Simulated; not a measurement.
input.yaml

```yaml
crystal:
  lattice:
    - [2.7013182293, 0.0136957025, 0.012893328]
    - [-1.3387982884, 2.3365878516, -0.0304079293]
    - [0.0207940381, -0.0446223994, 4.3359585497]
  atoms:
    - { symbol: Ru, position: [-0.0101341806, -0.0106254823, 0.4980749578] }
    - { symbol: W, position: [0.6768008506, 0.3439588123, 0.0019250422] }
basis:
  ecutwfc: 420
kpoints:
  mp_grid: { grid: [16, 16, 8] }
hamiltonian:
  xc: pbesol
scf:
  occupations: { method: gaussian, width: 0.1 }
output:
  forces: true
  stress: true
  eigenvalues: true
```

Run as
```bash
dft run input.yaml --threads 1 --pin off --max-ram 1331MiB --backend cpu --events-out ev --progress --plain --runs-dir out
```

Level of theory: DFT PBEsol, scalar-relativistic, plane waves, PAW.

From the run's log, abridged:

```
Pseudopotentials: kind: paw
Pseudopotential: Ru, paw, valence charge 16, recommended cutoff 420 eV (normal)
Pseudopotential: W, paw, valence charge 14, recommended cutoff 420 eV (normal)
Functional definition: PBEsol
Crystal: 2 atoms, lattice volume = 27.444 Å³
Basis set: ecut = 420 eV, 545 PW (Γ), exchange–correlation on 40×40×60 points (8 copies of the dense FFT grid, shifted against one another)
Bands: 19, of which v1, the nominal top of the filled ones, is band 15 counted from 1 (14 counted from 0)
Symmetry: 1 space group operations
Space group: P1 (ITA 1), of the structure as read, at distance tolerance 3.0e-5 Å
k-points: 1028 of 2048 (time reversal used)
Initial density: superposition of atomic densities (neutral atoms: chi_scale 0, normalization atom), corrected by the library's trained network
Initial wavefunctions: pseudopotential atomic-orbital guess
Functional: x = pbesol(κ = 0.804, μ = 0.12345679), c = pbesol(β = 0.046)
SCF iter   1: F=—  HF=-16072.771552 eV  |F-HF|=—  |Δ(HF+E_count)|=         —  Δρ=1.49e-2  dr2=8.04e-2  ethr=1.77e-3  ⟨swp⟩=5.0  Hψ=78457  notcnv=0
SCF iter   2: F=—  HF=-16072.767735 eV  |F-HF|=—  |Δ(HF+E_count)|=   3.82e-3  Δρ=9.75e-3  dr2=4.77e-2  ethr=2.68e-4  ⟨swp⟩=1.0  Hψ=27756  notcnv=0
SCF iter   3: F=—  HF=-16072.762895 eV  |F-HF|=—  |Δ(HF+E_count)|=   4.84e-3  Δρ=1.49e-3  dr2=5.19e-4  ethr=1.59e-4  ⟨swp⟩=1.0  Hψ=19396  notcnv=0
SCF iter   4: F=—  HF=-16072.762809 eV  |F-HF|=—  |Δ(HF+E_count)|=   8.55e-5  Δρ=5.08e-4  dr2=5.28e-5  ethr=1.73e-6  ⟨swp⟩=2.0  Hψ=33843  notcnv=0
SCF iter   5: F=—  HF=-16072.762796 eV  |F-HF|=—  |Δ(HF+E_count)|=   1.34e-5  Δρ=1.07e-4  dr2=4.12e-6  ethr=1.76e-7  ⟨swp⟩=2.0  Hψ=32849  notcnv=0
SCF iter   6: F=—  HF=-16072.762796 eV  |F-HF|=—  |Δ(HF+E_count)|=   2.16e-7  Δρ=5.59e-5  dr2=2.55e-6  ethr=1.37e-8  ⟨swp⟩=2.3  Hψ=33294  notcnv=0
SCF iter   7: F=—  HF=-16072.762795 eV  |F-HF|=—  |Δ(HF+E_count)|=   5.79e-7  Δρ=2.03e-5  dr2=2.30e-7  ethr=8.51e-9  ⟨swp⟩=2.0  Hψ=26248  notcnv=0
SCF iter   8: F=-16072.762795 eV  HF=-16072.762795 eV  |F-HF|=7.66e-9  |Δ(HF+E_count)|=   4.76e-8  Δρ=4.65e-6  dr2=9.85e-9  ethr=3.33e-10  ⟨swp⟩=4.8  Hψ=65915  notcnv=0
SCF 1 converged in 8 iterations: F = -16072.762795 eV  dr2 = 9.85e-9
SCF converged after 8 iterations
Free energy (F): -16072.762795 eV
Harris-Foulkes:  -16072.762795 eV  (|F-HF|=7.66e-9)
Internal energy: -16072.754694 eV  (E = F + TS)
E sigma→0 (E₀):  -16072.758744 eV
Entropy (-TS):   -0.008101 eV (-4.051 meV/atom)
Fermi energy:    24.389103 eV
--- Per-component energies (eV) ---
  E_band       = -84.919595
  E_kinetic    = 972.037180
  E_local      = -1797.410293  (includes V_loc(G=0)·N_el)
  E_nonlocal   = 349.272475
  E_hartree    = 611.152220
  E_xc         = -457.296253
  E_vxc        = -480.765091  (∫ρ·V_xc dr)
  E_paw        = -11836.234501  (= ΣΔE_a)
  E_vpaw       = -350.357884  (= ΣTr[D̂ρ^β])
  E_aug_tail   = -0.000265  (compensation charges beyond the density's cutoff)
  E_ewald      = -3914.750345
  E_core_change = 0.475088  (= ΣΔE_core)
  E_smearing   = -0.008101  (= −TS)
--- Forces (eV/Å), atoms counted from 1 ---
  atom   1  Ru     0.12960586     0.21241881     0.20408512
  atom   2  W     -0.12960590    -0.21241801    -0.20403700
--- Stress (GPa, compression-positive) ---
       20.208296      -2.038156      -1.304333
       -2.038156      21.738513       3.472035
       -1.304333       3.472034      22.585815
  P = ⅓ Tr σ = 21.5109 GPa (215.109 kbar)
--- Band table (eV; the first three rows and the last of 1028) ---
  k-point 0: bands = ["-49.0622", "-48.1306", "-18.2765", "-17.8017", "-17.7839", "-13.3576", "-12.6113", "-12.5768", "15.4193", "18.1981", "22.1483", "22.3340", "22.7663", "23.8012", "23.9862", "24.1165", "24.3609", "25.8001", "28.1933"]
  k-point 1: bands = ["-49.0604", "-48.1326", "-18.2623", "-17.8015", "-17.7837", "-13.3801", "-12.6116", "-12.5773", "15.6007", "18.2499", "22.0954", "22.2726", "22.6588", "23.5688", "23.6846", "24.5048", "24.6969", "25.2946", "28.2501"]
  k-point 2: bands = ["-49.0561", "-48.1376", "-18.2276", "-17.8009", "-17.7832", "-13.4349", "-12.6124", "-12.5786", "16.1009", "18.3700", "21.9969", "22.1520", "22.3838", "23.1949", "23.3803", "24.1754", "25.0645", "25.2932", "28.3455"]
  k-point 1027: bands = ["-48.9017", "-48.0308", "-18.5864", "-18.0952", "-17.9900", "-14.0205", "-13.2285", "-12.9715", "18.1631", "18.4420", "20.0774", "20.4634", "23.5536", "25.2354", "25.7859", "26.3913", "26.5685", "28.7087", "29.9334"]
```

The calculation finished and met its thresholds.

Spin–orbit coupling is left out, which can shift energies with elements as heavy as these.

The PBEsol single point behind this (2 atoms in its input) took 2 min (wall time) on one thread (processor not recorded). The program was a development build.
